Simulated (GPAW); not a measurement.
Crystal: BW2.

```xyz
6
Lattice="-2.7840 2.7840 2.3720 2.7840 -2.7840 2.3720 2.7840 2.7840 -2.3720" Properties=species:S:1:pos:R:3 pbc="T T T"
W     0.9421    1.8419    2.3720
W     1.8419   -0.9421    2.3720
W     1.8419    0.9421    0.0000
W     0.9421    3.7261    0.0000
B     0.0000    0.0000    3.5580
B     0.0000    0.0000    1.1860
```

Base run:

* Program: GPAW 26.7.0
* Functional: LDA
* Potentials or basis: the program's PAW data sets (release 1.2.1) made for this functional
* Cutoff: 800 eV
* Basis: pw
* k mesh: 5 × 5 × 5
* Occupations: fermi-dirac, width 0.05 eV
* Spin: no spin polarisation

Its results: pressure -10.5 GPa; largest force 0.106 eV/Å.

**Question.** After a change of settings the same cell gave: pressure 8.8 GPa; largest force 0.171 eV/Å. Which change was it?
A. functional from LDA to PBE; potentials or basis from the program's PAW data sets (release 1.2.1) made for this functional to GPAW PAW data sets (gpaw-data 1.2.1)
B. functional from LDA to RPBE
C. functional from LDA to revPBE
D. functional from LDA to BLYP; potentials or basis from the program's PAW data sets (release 1.2.1) made for this functional to PAW data sets generated in the run's folder for this functional

**Answer.** B.

RPBE binds less tightly than LDA, so the same cell stands under more pressure.

Timing: 6 timed runs behind this (inputs of 6 atoms) took 6 to 6.8 min of wall time each (median 6.6 min), on one thread of Arm Neoverse V1. Of these: BLYP band structure, 6 min; RPBE band structure, 6.5 min; PBE band structure, 6.6 min; revPBE band structure, 6.7 min; LDA band structure, 6.8 min. Each time covers all that its run computed. The hosts were shared with other jobs, which can slow a run.
